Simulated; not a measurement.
# Nb2N: candidate structures, part 2 of 3

2 trial structures of Nb2N are relaxed, then compared.

DFT PBE, scalar-relativistic, plane waves, PAW.

**3. Full relaxation (candidate A)**

Input file input.yaml:

```yaml
crystal:
  lattice:
    - [5.33466798, 0.0, 0.0]
    - [-2.66733399, 4.6199579914, 0.0]
    - [0.0, 0.0, 5.0121240201]
  atoms:
    - { symbol: Nb, position: [0.0, 0.3341668, 0.75229846] }
    - { symbol: Nb, position: [0.3341668, 0.0, 0.75229846] }
    - { symbol: Nb, position: [0.6658332, 0.6658332, 0.75229846] }
    - { symbol: Nb, position: [0.0, 0.6658332, 0.24770154] }
    - { symbol: Nb, position: [0.6658332, 0.0, 0.24770154] }
    - { symbol: Nb, position: [0.3341668, 0.3341668, 0.24770154] }
    - { symbol: "N", position: [0.66666667, 0.33333333, 0.5] }
    - { symbol: "N", position: [0.33333333, 0.66666667, 0.5] }
    - { symbol: "N", position: [0.0, 0.0, 0.0] }
basis:
  ecutwfc: 420
kpoints:
  mp_grid: { grid: [12, 12, 8] }
hamiltonian:
  xc: pbe
scf:
  occupations: { method: gaussian, width: 0.1 }
output:
  forces: true
  stress: true
  eigenvalues: true
relax:
  adjacent_minimum: "off"
  f_tol: 0.01
  max_steps: 80
  cell: { stress_tol: 0.05 }
```

Launch:

```
$ dft run input.yaml --threads 1 --pin off --max-ram 2560MiB --backend cpu --events-out ev --progress --plain --runs-dir out
```

Output:

```text
Warning: RAYON_NUM_THREADS=1 ignored (pool sized by the plan → 1); use --threads N
Engine: dft, aarch64-unknown-linux-gnu
Pseudopotentials: kind: paw
Pseudopotential: Nb, paw, valence charge 13, recommended cutoff 420 eV (normal), Nb.paw
Pseudopotential: N, paw, valence charge 5, recommended cutoff 420 eV (normal), N.paw
Functional definition: PBE
  parameter kappa = 0.804
  parameter beta = 0.06672455060314922
  exchange = pbe_x(kappa = kappa, mu = beta*pi^2/3)
  correlation = pbe_c(beta = beta)
Crystal: 9 atoms, lattice volume = 123.529 Å³
Basis set: ecut = 420 eV, 2387 PW (Γ), exchange–correlation on 72×72×72 points (8 copies of the dense FFT grid, shifted against one another)
Bands: 56, of which v1, the nominal top of the filled ones, is band 47 counted from 1 (46 counted from 0)
Symmetry: 12 space group operations
Space group: P-31m (ITA 162), of the structure as read, at distance tolerance 5.0e-5 Å
k-points: 131 of 1152
Non-local potential: Nb, projectors of the file, l = 0: 3, l = 1: 2, l = 2: 2, l = 3: 1
Non-local potential: N, projectors of the file, l = 0: 2, l = 1: 2, l = 2: 1
PAW form: soft (Blöchl's): semilocal exchange-correlation on the pseudo side does not see the compensation charge
PAW one-centre angular grid: Nb, 590 points (default); XC on 64 Gauss nodes
PAW one-centre angular grid: N, 110 points (default); XC on 64 Gauss nodes
Initial density: superposition of atomic densities (neutral atoms: chi_scale 0, normalization atom), corrected by the library's trained network
Initial wavefunctions: pseudopotential atomic-orbital guess
Functional: x = pbe(κ = 0.804, μ = 0.2195149727645171), c = pbe(β = 0.06672455060314922)
SCF iter   1: F=—  HF=-28474.131032 eV  |F-HF|=—  |Δ(HF+E_count)|=         —  Δρ=6.38e-3  dr2=4.80e-2  ethr=1.77e-3  ⟨swp⟩=5.0  Hψ=27644  notcnv=0
preconditioner: auto → Kerker (q_TF=auto, 2.602 Å⁻¹)  [metal: Δε(μ)=0.002 eV  Ē_g=6.959 eV  σ=0.100 eV  W_gap=0.01  n_scr=28 (ndim 8)  ℏωp=22.4 eV  f_vac=0.000  D(μ)=3.52/eV (n_scr^D=20)]
SCF iter   2: F=—  HF=-28474.126231 eV  |F-HF|=—  |Δ(HF+E_count)|=   4.80e-3  Δρ=3.40e-3  dr2=1.46e-2  ethr=5.16e-5  ⟨swp⟩=1.8  Hψ=8961  notcnv=0
SCF iter   3: F=—  HF=-28474.124859 eV  |F-HF|=—  |Δ(HF+E_count)|=   1.37e-3  Δρ=6.85e-4  dr2=1.30e-3  ethr=1.57e-5  ⟨swp⟩=2.0  Hψ=9125  notcnv=0
SCF iter   4: F=—  HF=-28474.124582 eV  |F-HF|=—  |Δ(HF+E_count)|=   2.77e-4  Δρ=1.99e-4  dr2=7.29e-5  ethr=1.39e-6  ⟨swp⟩=2.0  Hψ=9214  notcnv=0
SCF iter   5: F=—  HF=-28474.124602 eV  |F-HF|=—  |Δ(HF+E_count)|=   2.04e-5  Δρ=4.91e-5  dr2=1.84e-6  ethr=7.84e-8  ⟨swp⟩=2.0  Hψ=9579  notcnv=0
SCF iter   6: F=—  HF=-28474.124602 eV  |F-HF|=—  |Δ(HF+E_count)|=   1.78e-8  Δρ=1.62e-5  dr2=3.97e-7  ethr=1.97e-9  ⟨swp⟩=2.0  Hψ=9880  notcnv=0
SCF iter   7: F=-28474.124602 eV  HF=-28474.124602 eV  |F-HF|=3.61e-9  |Δ(HF+E_count)|=   5.24e-8  Δρ=3.18e-6  dr2=1.19e-8  ethr=1.08e-10  ⟨swp⟩=9.8  Hψ=27269  notcnv=0
SCF 1 converged in 7 iterations: F = -28474.124602 eV  dr2 = 1.19e-8
relax step   1: F+E_penalty+E_count = -28474.12460217 eV  Δ(F+E_penalty+E_count) = +0.000e0 eV  max|allowed force component| = 1.239e-1 eV/Å  Δτ_max = 0.0000 Å  P = -3.095 GPa  Ω = 123.529 Å³  (7 SCF iters, dr2 threshold 1.00e-7 eV, accepted)
Crystal: 9 atoms, lattice volume = 121.035 Å³
Initial density: handed on by an earlier stage of this run
Initial wavefunctions: those handed on with the density
iter 1 solved again at ethr=1.78e-5 eV; its pass at ethr=3.10e-3 eV (dr2=1.65e-2 eV) is discarded
SCF iter   1: F=—  HF=-28474.139915 eV  |F-HF|=—  |Δ(HF+E_count)|=         —  Δρ=3.40e-3  dr2=1.67e-2  ethr=1.78e-5  ⟨swp⟩=1.1  Hψ=35133  notcnv=0
preconditioner: auto → Kerker (q_TF=auto, 2.611 Å⁻¹)  [metal: Δε(μ)=0.017 eV  Ē_g=7.071 eV  σ=0.100 eV  W_gap=0.10  n_scr=28 (ndim 8)  ℏωp=22.6 eV  f_vac=0.000  D(μ)=3.52/eV (n_scr^D=20)]
SCF iter   2: F=—  HF=-28474.137092 eV  |F-HF|=—  |Δ(HF+E_count)|=   2.82e-3  Δρ=1.30e-3  dr2=3.20e-3  ethr=1.78e-5  ⟨swp⟩=2.0  Hψ=8952  notcnv=0
SCF iter   3: F=—  HF=-28474.136594 eV  |F-HF|=—  |Δ(HF+E_count)|=   4.98e-4  Δρ=4.23e-4  dr2=4.48e-4  ethr=3.44e-6  ⟨swp⟩=2.0  Hψ=9810  notcnv=0
SCF iter   4: F=—  HF=-28474.136524 eV  |F-HF|=—  |Δ(HF+E_count)|=   7.01e-5  Δρ=6.90e-5  dr2=9.90e-6  ethr=4.82e-7  ⟨swp⟩=2.0  Hψ=8788  notcnv=0
SCF iter   5: F=—  HF=-28474.136522 eV  |F-HF|=—  |Δ(HF+E_count)|=   1.93e-6  Δρ=2.69e-5  dr2=9.19e-7  ethr=1.06e-8  ⟨swp⟩=2.0  Hψ=10300  notcnv=0
SCF iter   6: F=-28474.136522 eV  HF=-28474.136522 eV  |F-HF|=3.46e-8  |Δ(HF+E_count)|=   1.31e-7  Δρ=7.69e-6  dr2=8.26e-8  ethr=9.68e-10  ⟨swp⟩=6.3  Hψ=26684  notcnv=0
SCF 2 converged in 6 iterations: F = -28474.136522 eV  dr2 = 8.26e-8
relax step   2: F+E_penalty+E_count = -28474.13652204 eV  Δ(F+E_penalty+E_count) = -1.192e-2 eV  max|allowed force component| = 4.862e-2 eV/Å  Δτ_max = 0.0093 Å  P = +2.316 GPa  Ω = 121.035 Å³  energy of the carried Pulay correction = +3.660e-3 eV  (6 SCF iters, dr2 threshold 9.00e-7 eV, accepted)
Crystal: 9 atoms, lattice volume = 122.128 Å³
iter 1 solved again at ethr=3.17e-6 eV; its pass at ethr=3.10e-3 eV (dr2=2.95e-3 eV) is discarded
SCF iter   1: F=—  HF=-28474.143492 eV  |F-HF|=—  |Δ(HF+E_count)|=         —  Δρ=1.40e-3  dr2=2.50e-3  ethr=3.17e-6  ⟨swp⟩=2.1  Hψ=33585  notcnv=0
preconditioner: auto → Kerker (q_TF=auto, 2.607 Å⁻¹)  [metal: Δε(μ)=0.008 eV  Ē_g=6.997 eV  σ=0.100 eV  W_gap=0.05  n_scr=28 (ndim 8)  ℏωp=22.5 eV  f_vac=0.000  D(μ)=3.52/eV (n_scr^D=20)]
SCF iter   2: F=—  HF=-28474.143034 eV  |F-HF|=—  |Δ(HF+E_count)|=   4.58e-4  Δρ=4.93e-4  dr2=3.29e-4  ethr=2.69e-6  ⟨swp⟩=2.0  Hψ=8975  notcnv=0
SCF iter   3: F=—  HF=-28474.143014 eV  |F-HF|=—  |Δ(HF+E_count)|=   1.96e-5  Δρ=1.60e-4  dr2=3.76e-5  ethr=3.54e-7  ⟨swp⟩=2.0  Hψ=9489  notcnv=0
SCF iter   4: F=—  HF=-28474.143009 eV  |F-HF|=—  |Δ(HF+E_count)|=   5.09e-6  Δρ=2.34e-5  dr2=1.27e-6  ethr=4.04e-8  ⟨swp⟩=2.0  Hψ=8733  notcnv=0
iter 5 did not close the SCF: its close was put off for the readings that it lacked (scf_convergence_deferred on its scf_iter line)
SCF iter   5: F=-28474.143009 eV  HF=-28474.143009 eV  |F-HF|=1.20e-7  |Δ(HF+E_count)|=   2.90e-7  Δρ=9.68e-6  dr2=1.61e-7  ethr=1.37e-9  ⟨swp⟩=2.0  Hψ=9977  notcnv=0
SCF iter   6: F=-28474.143009 eV  HF=-28474.143009 eV  |F-HF|=3.99e-9  |Δ(HF+E_count)|=   3.12e-8  Δρ=2.55e-6  dr2=9.87e-9  ethr=1.73e-10  ⟨swp⟩=1.9  Hψ=19500  notcnv=0
SCF 3 converged in 6 iterations: F = -28474.143009 eV  dr2 = 9.87e-9
relax step   3: F+E_penalty+E_count = -28474.14300891 eV  Δ(F+E_penalty+E_count) = -6.487e-3 eV  max|allowed force component| = 1.100e-2 eV/Å  Δτ_max = 0.0025 Å  P = -0.103 GPa  Ω = 122.128 Å³  energy of the carried Pulay correction = +2.046e-3 eV  (6 SCF iters, dr2 threshold 9.00e-7 eV, accepted)
Crystal: 9 atoms, lattice volume = 122.073 Å³
iter 1 solved again at ethr=6.90e-8 eV; its pass at ethr=3.10e-3 eV (dr2=6.41e-5 eV) is discarded
SCF iter   1: F=—  HF=-28474.143146 eV  |F-HF|=—  |Δ(HF+E_count)|=         —  Δρ=1.60e-4  dr2=6.28e-5  ethr=6.90e-8  ⟨swp⟩=2.0  Hψ=33155  notcnv=0
preconditioner: auto → Kerker (q_TF=auto, 2.607 Å⁻¹)  [metal: Δε(μ)=0.013 eV  Ē_g=7.006 eV  σ=0.100 eV  W_gap=0.07  n_scr=28 (ndim 8)  ℏωp=22.5 eV  f_vac=0.000  D(μ)=3.50/eV (n_scr^D=20)]
SCF iter   2: F=—  HF=-28474.143166 eV  |F-HF|=—  |Δ(HF+E_count)|=   2.01e-5  Δρ=1.01e-4  dr2=2.84e-5  ethr=6.76e-8  ⟨swp⟩=1.0  Hψ=7342  notcnv=0
SCF iter   3: F=—  HF=-28474.143159 eV  |F-HF|=—  |Δ(HF+E_count)|=   6.65e-6  Δρ=1.82e-5  dr2=7.58e-7  ethr=3.05e-8  ⟨swp⟩=2.0  Hψ=8800  notcnv=0
SCF iter   4: F=—  HF=-28474.143159 eV  |F-HF|=—  |Δ(HF+E_count)|=   2.63e-7  Δρ=7.82e-6  dr2=9.80e-8  ethr=8.15e-10  ⟨swp⟩=2.0  Hψ=10207  notcnv=0
iter 5 did not close the SCF: its close was put off for the readings that it lacked (scf_convergence_deferred on its scf_iter line)
SCF iter   5: F=-28474.143159 eV  HF=-28474.143159 eV  |F-HF|=6.65e-9  |Δ(HF+E_count)|=   1.69e-8  Δρ=2.21e-6  dr2=1.10e-8  ethr=1.05e-10  ⟨swp⟩=2.0  Hψ=10618  notcnv=0
SCF iter   6: F=-28474.143159 eV  HF=-28474.143159 eV  |F-HF|=1.38e-10  |Δ(HF+E_count)|=   1.81e-9  Δρ=4.93e-7  dr2=3.25e-10  ethr=1.18e-11  ⟨swp⟩=1.9  Hψ=18715  notcnv=0
SCF 4 converged in 6 iterations: F = -28474.143159 eV  dr2 = 3.25e-10
relax step   4: F+E_penalty+E_count = -28474.14315882 eV  Δ(F+E_penalty+E_count) = -1.499e-4 eV  max|allowed force component| = 3.188e-3 eV/Å  Δτ_max = 0.0011 Å  P = +0.002 GPa  Ω = 122.073 Å³  energy of the carried Pulay correction = +2.128e-3 eV  (6 SCF iters, dr2 threshold 7.27e-8 eV, accepted)
Initial wavefunctions: pseudopotential atomic-orbital guess (no wavefunctions were taken with the density)
iter 1 solved again at ethr=4.21e-8 eV; its pass at ethr=3.10e-3 eV (dr2=3.92e-5 eV) is discarded
SCF iter   1: F=—  HF=-28474.141134 eV  |F-HF|=—  |Δ(HF+E_count)|=         —  Δρ=4.72e-5  dr2=4.44e-7  ethr=4.21e-8  ⟨swp⟩=3.7  Hψ=46687  notcnv=0
SCF iter   2: F=—  HF=-28474.141162 eV  |F-HF|=—  |Δ(HF+E_count)|=   2.83e-5  Δρ=2.42e-5  dr2=8.71e-8  ethr=4.78e-10  ⟨swp⟩=2.0  Hψ=10334  notcnv=0
SCF iter   3: F=—  HF=-28474.141162 eV  |F-HF|=—  |Δ(HF+E_count)|=   1.96e-7  Δρ=4.73e-6  dr2=4.23e-9  ethr=9.37e-11  ⟨swp⟩=2.0  Hψ=8977  notcnv=0
iter 4 did not close the SCF: its close was put off for the readings that it lacked (scf_convergence_deferred on its scf_iter line)
SCF iter   4: F=-28474.141162 eV  HF=-28474.141162 eV  |F-HF|=1.46e-11  |Δ(HF+E_count)|=   7.81e-9  Δρ=2.48e-7  dr2=4.56e-11  ethr=4.55e-12  ⟨swp⟩=2.0  Hψ=9969  notcnv=0
iter 5 did not close the SCF: its close was put off for the readings that it lacked (scf_convergence_deferred on its scf_iter line)
SCF iter   5: F=-28474.141162 eV  HF=-28474.141162 eV  |F-HF|=3.64e-12  |Δ(HF+E_count)|=  3.64e-12  Δρ=6.86e-8  dr2=6.76e-12  ethr=1.00e-12  ⟨swp⟩=1.0  Hψ=7336  notcnv=0
iter 6 did not close the SCF: its close was put off for the readings that it lacked (scf_convergence_deferred on its scf_iter line)
SCF iter   6: F=-28474.141162 eV  HF=-28474.141162 eV  |F-HF|=3.64e-12  |Δ(HF+E_count)|=  3.64e-12  Δρ=2.42e-8  dr2=8.08e-13  ethr=1.00e-12  ⟨swp⟩=1.0  Hψ=7336  notcnv=0
iter 7 did not close the SCF: its close was put off for the readings that it lacked (scf_convergence_deferred on its scf_iter line)
SCF iter   7: F=-28474.141162 eV  HF=-28474.141162 eV  |F-HF|=1.09e-11  |Δ(HF+E_count)|=  3.64e-12  Δρ=9.02e-9  dr2=1.47e-13  ethr=1.00e-12  ⟨swp⟩=1.0  Hψ=7336  notcnv=0
SCF iter   8: F=-28474.141162 eV  HF=-28474.141162 eV  |F-HF|=1.46e-11  |Δ(HF+E_count)|=  1.82e-11  Δρ=1.47e-9  dr2=4.12e-15  ethr=1.00e-12  ⟨swp⟩=2.4  Hψ=16519  notcnv=0
SCF 5 converged in 8 iterations: F = -28474.141162 eV  dr2 = 4.12e-15
relax step   5: F+E_penalty+E_count = -28474.14116224 eV  Δ(F+E_penalty+E_count) = +1.997e-3 eV  max|allowed force component| = 3.188e-3 eV/Å  Δτ_max = 0.0000 Å  P = -0.020 GPa  Ω = 122.073 Å³  stress off target by 2.56e-2 GPa  SCF on the basis re-selected at this cell (its energy is not comparable with the rows above)  (8 SCF iters)
basis re-selected at this cell: Δ(F+E_penalty+E_count) = +1.997e-3 eV, ΔP = -0.023 GPa vs the last step (what re-selecting the basis moved, of the pressure what is left beyond the Pulay correction that the steps carried, after the strain that the cell walked since its last selection, with what the two solves' SCF thresholds leave and, on support functions, any second-order correction that the steps lacked; it is no measure of the basis error at this ecutwfc). This SCF's stress stands 2.56e-2 GPa from its target on what of the cell is left free (relax.cell.stress_tol is 5.00e-2 GPa) and its largest allowed force component is 3.19e-3 eV/Å (relax.f_tol is 1.00e-2 eV/Å): within both
SCF converged after 8 iterations
Free energy (F): -28474.141162 eV
Harris-Foulkes:  -28474.141162 eV  (|F-HF|=1.46e-11)
Internal energy: -28474.123647 eV  (E = F + TS)
E sigma→0 (E₀):  -28474.132405 eV
Entropy (-TS):   -0.017515 eV (-1.946 meV/atom)
Fermi energy:    18.446721 eV
--- Per-component energies (eV) ---
  E_band       = -324.641635
  E_kinetic    = 2763.381161
  E_local      = -4577.572682  (includes V_loc(G=0)·N_el)
  E_nonlocal   = 846.306982
  E_hartree    = 1426.838476
  E_xc         = -1237.343169
  E_vxc        = -1512.324388  (∫ρ·V_xc dr)
  E_paw        = -18819.036486  (= ΣΔE_a)
  E_vpaw       = -698.110005  (= ΣTr[D̂ρ^β])
  E_aug_tail   = 0.000344  (compensation charges beyond the density's cutoff)
  E_ewald      = -8876.698274
  E_smearing   = -0.017515  (= −TS)
  E_closure    = -0.000000  (closes the sum)
  Σ components = -28474.141162   (vs F -28474.141162, Δ=0.00e0)
--- Forces (eV/Å), atoms counted from 1 ---
  atom   1  Nb     0.00159385    -0.00276064     0.00162101
  atom   2  Nb    -0.00318771    -0.00000000     0.00162101
  atom   3  Nb     0.00159385     0.00276064     0.00162101
  atom   4  Nb    -0.00159385     0.00276064    -0.00162101
  atom   5  Nb     0.00318771     0.00000000    -0.00162101
  atom   6  Nb    -0.00159385    -0.00276064    -0.00162101
  atom   7  N     -0.00000000     0.00000000     0.00000000
  atom   8  N      0.00000000     0.00000000    -0.00000000
  atom   9  N     -0.00000000    -0.00000000     0.00000000
  max |Σ_I F_I| component: 1.15e-17 eV/Å
--- Stress (GPa, compression-positive) ---
       -0.025634       0.000000      -0.000000
        0.000000      -0.025634       0.000000
       -0.000000       0.000000      -0.009421
  P = ⅓ Tr σ = -0.0202 GPa (-0.202 kbar)
--- Band table (eV; the first three rows and the last of 131) ---
  k-point 0: bands = ["-36.9862", "-36.8320", "-36.7983", "-36.7983", "-36.7981", "-36.7981", "-13.8315", "-13.4339", "-13.1977", "-13.1977", "-13.1929", "-13.1929", "-13.1853", "-13.0473", "-13.0426", "-12.9210", "-12.9210", "-12.9209", "-12.9209", "-12.6311", "-12.6311", "-12.5217", "-12.5217", "-12.4955", "1.7207", "2.7452", "3.4414", "11.0521", "12.1071", "12.1071", "12.2142", "12.2142", "12.8577", "12.9703", "12.9703", "13.1992", "13.7403", "15.6957", "16.2171", "16.2171", "16.7384", "16.7384", "17.3434", "17.5849", "17.9778", "17.9778", "18.1410", "18.2266", "18.2266", "18.9383", "18.9383", "20.2288", "20.2288", "20.7658", "21.2387", "21.2387"]
  k-point 1: bands = ["-36.9804", "-36.8379", "-36.7991", "-36.7991", "-36.7972", "-36.7972", "-13.7968", "-13.4207", "-13.3016", "-13.3016", "-13.1683", "-13.1315", "-13.1315", "-13.0690", "-13.0569", "-12.9632", "-12.9632", "-12.8383", "-12.8383", "-12.6236", "-12.6236", "-12.5332", "-12.5231", "-12.5231", "1.7884", "2.7513", "3.3789", "11.1016", "11.6957", "11.6957", "12.4974", "12.4974", "12.8403", "12.9805", "13.0749", "13.0749", "14.0414", "15.7710", "16.2850", "16.2850", "16.7371", "16.7371", "17.2489", "17.5182", "17.7669", "17.7669", "18.1378", "18.4430", "18.4430", "19.1291", "19.1291", "20.0855", "20.0855", "20.4393", "21.2119", "21.2119"]
  k-point 2: bands = ["-36.9639", "-36.8549", "-36.7999", "-36.7999", "-36.7964", "-36.7964", "-13.6988", "-13.3971", "-13.3971", "-13.3837", "-13.1660", "-13.1660", "-13.1457", "-13.1060", "-13.0967", "-12.9109", "-12.9109", "-12.7688", "-12.7688", "-12.6354", "-12.6047", "-12.6047", "-12.5250", "-12.5250", "1.9793", "2.7658", "3.2005", "11.2401", "11.2949", "11.2949", "12.5306", "12.5306", "12.6515", "12.7978", "13.3851", "13.3851", "14.6179", "15.9742", "16.4145", "16.4145", "16.7957", "16.7957", "17.0574", "17.3554", "17.5148", "17.5148", "17.9424", "18.7566", "18.7566", "19.5512", "19.5512", "19.8251", "19.9124", "19.9124", "20.9380", "20.9380"]
  k-point 130: bands = ["-36.8771", "-36.8771", "-36.8752", "-36.7952", "-36.7940", "-36.7940", "-13.5505", "-13.5505", "-13.4450", "-13.2276", "-13.1467", "-13.1467", "-13.1302", "-13.1302", "-13.1219", "-12.8822", "-12.7985", "-12.7985", "-12.7765", "-12.7765", "-12.6784", "-12.5874", "-12.5349", "-12.5349", "2.6232", "2.6232", "2.7174", "11.1854", "11.3006", "11.3006", "12.5067", "12.5067", "13.0128", "13.0437", "13.4002", "13.4002", "14.8937", "15.2300", "15.2300", "15.5395", "16.0901", "16.0901", "16.9357", "16.9357", "17.2861", "18.4581", "18.4581", "19.0259", "19.8092", "20.1971", "20.1971", "20.5447", "20.5586", "20.5586", "21.2558", "21.2558"]
--- Relaxed structure (4 steps of the walk, 4 accepted, 1 SCFs on fresh bases) ---
  F+E_penalty+E_count = -28474.14116224 eV   max|allowed force component| = 3.188e-3 eV/Å   (the final SCF, on the basis selected at the relaxed cell)
  cell:  # Å, volume = 122.0730 Å³
    - [5.315867355833626, 0.0, 4.1259326344684086e-33]
    - [-2.657933677916813, 4.6036761733003315, -2.122519025163419e-33]
    - [3.876471064392811e-33, -6.460785107321352e-35, 4.988165327524279]
  atoms:
    - { symbol: Nb, position: [-5.426035906776057e-34, 0.333568363956089, 0.7513105533464086] }
    - { symbol: Nb, position: [0.333568363956089, 5.215065084043174e-21, 0.7513105533464086] }
    - { symbol: Nb, position: [0.6664316360439111, 0.666431636043911, 0.7513105533464086] }
    - { symbol: Nb, position: [-5.551115123125783e-17, 0.666431636043911, 0.24868944665359113] }
    - { symbol: Nb, position: [0.6664316360439111, 5.215065084043231e-21, 0.24868944665359113] }
    - { symbol: Nb, position: [0.333568363956089, 0.333568363956089, 0.24868944665359113] }
    - { symbol: N, position: [0.6666666666666666, 0.3333333333333333, 0.5] }
    - { symbol: N, position: [0.3333333333333333, 0.6666666666666666, 0.5] }
    - { symbol: N, position: [1.615666907753362e-20, 5.2150650840432304e-21, 3.3649141681086726e-20] }
```

Wall time 4.5 min (1 thread of Arm Neoverse V2, shared host); peak memory 0.83 GiB.

Step by step:

```csv
step,E - E(step 1) (eV/cell),largest force component (eV/Å),pressure (GPa),volume (Å³)
1,0.0000,0.1239,-3.10,123.53
2,-0.0119,0.0486,2.32,121.04
3,-0.0184,0.0110,-0.10,122.13
4,-0.0186,0.0032,0.00,122.07
5,-0.0166,0.0032,-0.02,122.07
```

Step 1 is the start. Step 5 repeats the geometry before it on a plane-wave basis chosen anew for that cell, so its energy need not be comparable with the rows above.

|  | before | after | change |
| --- | --- | --- | --- |
| a (Å) | 5.335 | 5.316 | -0.4 % |
| b (Å) | 5.335 | 5.316 | -0.4 % |
| c (Å) | 5.012 | 4.988 | -0.5 % |
| volume (Å³/atom) | 13.73 | 13.56 | -1.2 % |
| shortest distance (Å) | 2.172 | 2.164 | -0.4 % |
| space group (0.01 Å) | P-31m | P-31m | same |

Forces and stress were held to the start's 12 operations: a distortion of lower symmetry was not tested.

**4. Candidate B: structure listed in a database for this formula (P-3m1, No. 164)**

It takes space group P-3m1 (No. 164, trigonal). Conventional cell: a = 3.157 Å, b = 3.157 Å, c = 4.857 Å, α = 90.00°, β = 90.00°, γ = 120.00°. Nb (site symmetry 3m) has 3 N at 2.18 Å as nearest neighbours. N (site symmetry -3m) has 6 Nb at 2.18 Å as nearest neighbours.

```
Nb N
1.0
     3.15742    0.00000    0.00000
    -1.57871    2.73441    0.00000
     0.00000    0.00000    4.85669
Nb N
2 1
Cartesian
  1.5787 0.9115 1.2259
  0.0000 1.8229 3.6308
  0.0000 0.0000 2.4283
```

**5. Probe: one point at the start (candidate B)**

Input file input.yaml:

```yaml
crystal:
  lattice:
    - [3.1574200603, 0.0, 0.0]
    - [-1.5787100301, 2.7344059826, 0.0]
    - [0.0, 0.0, 4.856693]
  atoms:
    - { symbol: Nb, position: [0.66666667, 0.33333333, 0.25242] }
    - { symbol: Nb, position: [0.33333333, 0.66666667, 0.74758] }
    - { symbol: "N", position: [0.0, 0.0, 0.5] }
basis:
  ecutwfc: 420
kpoints:
  mp_grid: { grid: [6, 6, 4] }
hamiltonian:
  xc: pbe
scf:
  occupations: { method: gaussian, width: 0.1 }
  lower_state_search: "off"
output:
  forces: true
  stress: true
  eigenvalues: true
```

Launch:

```
$ dft run input.yaml --threads 1 --pin off --max-ram 2560MiB --backend cpu --events-out ev --progress --plain --runs-dir out
```

Output, cut to the lines that bear on the results:

```text
[...]
SCF converged after 6 iterations
Free energy (F): -9491.008119 eV
[...]
E sigma→0 (E₀):  -9491.004150 eV
Entropy (-TS):   -0.007938 eV (-2.646 meV/atom)
Fermi energy:    17.926794 eV
[...]
--- Forces (eV/Å), atoms counted from 1 ---
  atom   1  Nb     0.00000000    -0.00000000     0.33083826
  atom   2  Nb    -0.00000000     0.00000000    -0.33083826
  atom   3  N      0.00000000    -0.00000000     0.00000000
[...]
--- Stress (GPa, compression-positive) ---
       -3.455175       0.000000      -0.000000
        0.000000      -3.455175      -0.000000
       -0.000000      -0.000000      -2.849339
  P = ⅓ Tr σ = -3.2532 GPa (-32.532 kbar)
--- Band table (eV; the first three rows and the last of 24) ---
  k-point 0: bands = ["-37.6494", "-37.4826", "-14.2426", "-13.4482", "-13.4482", "-13.3081", "-13.3081", "-13.1531", "1.6321", "10.6382", "12.1537", "12.1537", "14.5944", "17.4804", "17.5722", "17.5722", "17.9624", "17.9624", "18.5356", "19.0543"]
[...]
```

Run time: 1.2 s. Hardware: 1 thread of Arm Neoverse V2, shared host; peak memory 0.29 GiB.

Read-out: pressure -3.3 GPa, largest force 0.33 eV/Å, gap on this mesh none (metal). The gap decides the next run's mesh: 18×18×10 points.

(Continued in part 3 of 3.)
